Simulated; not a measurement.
input.yaml

```yaml
crystal:
  lattice:
    - [0.0, 3.6221964704, 3.6221964704]
    - [3.6221964704, 0.0, 3.6221964704]
    - [3.6221964704, 3.6221964704, 0.0]
  atoms:
    - { symbol: Hf, position: [0.5, 0.5, 0.5] }
    - { symbol: Hf, position: [0.75, 0.75, 0.75] }
    - { symbol: V, position: [0.125, 0.125, 0.125] }
    - { symbol: V, position: [0.625, 0.125, 0.125] }
    - { symbol: V, position: [0.125, 0.125, 0.625] }
    - { symbol: V, position: [0.125, 0.625, 0.125] }
basis:
  ecutwfc: 420
kpoints:
  mp_grid: { grid: [8, 8, 8] }
hamiltonian:
  xc: pbe
scf:
  occupations: { method: gaussian, width: 0.1 }
output:
  forces: true
  stress: true
  eigenvalues: true
  write_density: true
  write_potential: true
  elf: true
  volumetric_format: npy
```

Launched with
```bash
dft run input.yaml --threads 1 --pin off --max-ram 2560MiB --backend cpu --events-out ev --progress --plain --runs-dir out
```

Level of theory: DFT PBE, scalar-relativistic, plane waves, PAW.

Part of what the program printed, abridged:

```
Pseudopotentials: kind: paw
Pseudopotential: Hf, paw, valence charge 26, recommended cutoff 420 eV (normal)
Pseudopotential: V, paw, valence charge 13, recommended cutoff 420 eV (normal)
Functional definition: PBE
Crystal: 6 atoms, lattice volume = 95.049 Å³
Basis set: ecut = 420 eV, 1837 PW (Γ), exchange–correlation on 72×72×72 points (8 copies of the dense FFT grid, shifted against one another)
Bands: 63, of which v1, the nominal top of the filled ones, is band 52 counted from 1 (51 counted from 0)
Symmetry: 48 space group operations
Space group: Fd-3m (ITA 227), of the structure as read, at distance tolerance 4.6e-5 Å
k-points: 29 of 512
Initial density: superposition of atomic densities (neutral atoms: chi_scale 0, normalization atom), corrected by the library's trained network
Initial wavefunctions: pseudopotential atomic-orbital guess
Functional: x = pbe(κ = 0.804, μ = 0.21951497), c = pbe(β = 0.06672455)
SCF iter   1: F=—  HF=-43092.146211 eV  |F-HF|=—  |Δ(HF+E_count)|=         —  Δρ=2.60e-3  dr2=6.58e-3  ethr=1.77e-3  ⟨swp⟩=4.1  Hψ=5407  notcnv=0
SCF iter   2: F=—  HF=-43092.145558 eV  |F-HF|=—  |Δ(HF+E_count)|=   6.54e-4  Δρ=1.51e-3  dr2=2.10e-3  ethr=6.33e-6  ⟨swp⟩=2.0  Hψ=2277  notcnv=0
SCF iter   3: F=—  HF=-43092.145237 eV  |F-HF|=—  |Δ(HF+E_count)|=   3.20e-4  Δρ=2.87e-4  dr2=7.94e-5  ethr=2.02e-6  ⟨swp⟩=2.0  Hψ=2141  notcnv=0
SCF iter   4: F=—  HF=-43092.145229 eV  |F-HF|=—  |Δ(HF+E_count)|=   8.71e-6  Δρ=8.07e-5  dr2=5.90e-6  ethr=7.63e-8  ⟨swp⟩=2.0  Hψ=2552  notcnv=0
SCF iter   5: F=—  HF=-43092.145228 eV  |F-HF|=—  |Δ(HF+E_count)|=   3.69e-7  Δρ=4.50e-5  dr2=1.35e-6  ethr=5.68e-9  ⟨swp⟩=2.0  Hψ=3141  notcnv=0
SCF iter   6: F=—  HF=-43092.145227 eV  |F-HF|=—  |Δ(HF+E_count)|=   1.39e-6  Δρ=1.34e-5  dr2=1.41e-7  ethr=1.30e-9  ⟨swp⟩=2.0  Hψ=2810  notcnv=0
SCF iter   7: F=-43092.145227 eV  HF=-43092.145227 eV  |F-HF|=9.94e-9  |Δ(HF+E_count)|=   3.51e-8  Δρ=2.65e-6  dr2=8.71e-9  ethr=9.62e-11  ⟨swp⟩=11.1  Hψ=12316  notcnv=0
SCF 1 converged in 7 iterations: F = -43092.145227 eV  dr2 = 8.71e-9
SCF converged after 7 iterations
Free energy (F): -43092.145227 eV
Harris-Foulkes:  -43092.145227 eV  (|F-HF|=9.94e-9)
Internal energy: -43092.076510 eV  (E = F + TS)
E sigma→0 (E₀):  -43092.110868 eV
Entropy (-TS):   -0.068717 eV (-11.453 meV/atom)
Fermi energy:    18.428380 eV
--- Per-component energies (eV) ---
  E_band       = -421.785991
  E_kinetic    = 2200.869275
  E_local      = -13629.763286  (includes V_loc(G=0)·N_el)
  E_nonlocal   = -2666.798123
  E_hartree    = 6411.566231
  E_xc         = -1124.041832
  E_vxc        = -1196.684349  (∫ρ·V_xc dr)
  E_paw        = -18309.540135  (= ΣΔE_a)
  E_vpaw       = 2047.452565  (= ΣTr[D̂ρ^β])
  E_aug_tail   = 0.001117  (compensation charges beyond the density's cutoff)
  E_ewald      = -15974.369758
  E_smearing   = -0.068717  (= −TS)
--- Forces (eV/Å), atoms counted from 1 ---
  atom   1  Hf     0.00000000     0.00000000     0.00000000
  atom   2  Hf     0.00000000     0.00000000     0.00000000
  atom   3  V      0.00000000     0.00000000     0.00000000
  atom   4  V      0.00000000     0.00000000     0.00000000
  atom   5  V      0.00000000     0.00000000     0.00000000
  atom   6  V      0.00000000     0.00000000     0.00000000
--- Stress (GPa, compression-positive) ---
        4.623544       0.000000       0.000000
        0.000000       4.623544       0.000000
        0.000000       0.000000       4.623544
  P = ⅓ Tr σ = 4.6235 GPa (46.235 kbar)
--- Band table (eV; the first three rows and the last of 29) ---
  k-point 0: bands = ["-44.9789", "-44.7805", "-44.7805", "-44.7805", "-42.4001", "-42.3543", "-19.4416", "-19.0001", "-19.0001", "-19.0001", "-18.8597", "-18.8597", "-18.4775", "-18.4775", "-18.4775", "-18.3097", "-18.3097", "-18.3097", "-11.2161", "-11.2161", "-11.2161", "-10.9560", "-10.9560", "-10.9560", "7.6135", "7.6273", "7.6273", "7.6273", "7.6347", "7.6347", "7.6347", "7.6553", "7.6553", "7.6553", "7.6629", "7.6629", "7.6629", "7.6652", "11.7479", "15.1958", "16.1366", "16.1366", "16.1366", "17.0653", "17.0653", "17.0653", "17.7603", "17.7603", "18.0900", "18.0900", "18.9171", "18.9171", "18.9171", "20.1387", "20.1387", "20.1387", "20.5218", "20.5218", "20.7326", "20.7326", "20.7326 ...
  k-point 1: bands = ["-44.9733", "-44.7862", "-44.7805", "-44.7805", "-42.3989", "-42.3556", "-19.4156", "-18.9921", "-18.9882", "-18.9882", "-18.8540", "-18.8540", "-18.4915", "-18.4915", "-18.4775", "-18.3464", "-18.3146", "-18.3146", "-11.2183", "-11.2183", "-11.2117", "-10.9622", "-10.9531", "-10.9531", "7.6145", "7.6266", "7.6266", "7.6271", "7.6349", "7.6368", "7.6368", "7.6535", "7.6535", "7.6549", "7.6629", "7.6629", "7.6629", "7.6643", "11.9321", "15.2699", "16.1451", "16.1451", "16.1849", "16.8160", "17.1058", "17.1058", "17.8017", "17.8017", "18.1701", "18.1701", "18.7120", "18.8174", "18.8174", "20.1217", "20.1599", "20.1599", "20.5019", "20.5019", "20.6616", "20.7145", "20.7766 ...
  k-point 2: bands = ["-44.9582", "-44.8016", "-44.7805", "-44.7805", "-42.3957", "-42.3592", "-19.3496", "-18.9620", "-18.9617", "-18.9617", "-18.8304", "-18.8304", "-18.5349", "-18.5349", "-18.4774", "-18.4490", "-18.3242", "-18.3242", "-11.2236", "-11.2236", "-11.2058", "-10.9724", "-10.9463", "-10.9463", "7.6170", "7.6268", "7.6268", "7.6268", "7.6354", "7.6400", "7.6400", "7.6502", "7.6502", "7.6537", "7.6619", "7.6619", "7.6625", "7.6630", "12.4606", "15.3599", "16.1815", "16.1815", "16.1890", "16.4149", "17.2472", "17.2472", "17.9007", "17.9007", "18.2395", "18.2395", "18.2876", "18.6670", "18.6670", "19.7475", "20.2074", "20.2074", "20.3199", "20.4208", "20.4208", "20.6715", "20.8914 ...
  k-point 28: bands = ["-44.8801", "-44.8801", "-44.7807", "-44.7807", "-42.3778", "-42.3778", "-19.0307", "-19.0307", "-18.8691", "-18.8691", "-18.7183", "-18.7183", "-18.7124", "-18.7124", "-18.5559", "-18.5559", "-18.3983", "-18.3983", "-11.2606", "-11.2606", "-11.0862", "-11.0862", "-10.9131", "-10.9131", "7.6251", "7.6251", "7.6338", "7.6338", "7.6356", "7.6356", "7.6449", "7.6449", "7.6492", "7.6492", "7.6559", "7.6559", "7.6612", "7.6612", "15.1383", "15.1383", "15.3731", "15.3731", "17.0279", "17.0279", "17.3163", "17.3163", "17.7952", "17.7952", "17.8130", "17.8130", "18.4321", "18.4321", "18.6277", "18.6277", "19.0671", "19.0671", "20.0233", "20.0233", "21.1859", "21.1859", "21.300 ...
```

The calculation finished and met its thresholds.

It took 7.3 s on 1 thread of Intel(R) Xeon(R) Platinum 8559C (Emerald Rapids) (shared host), peak memory 0.51 GiB.

Spin–orbit coupling is left out, which can shift energies with elements as heavy as these.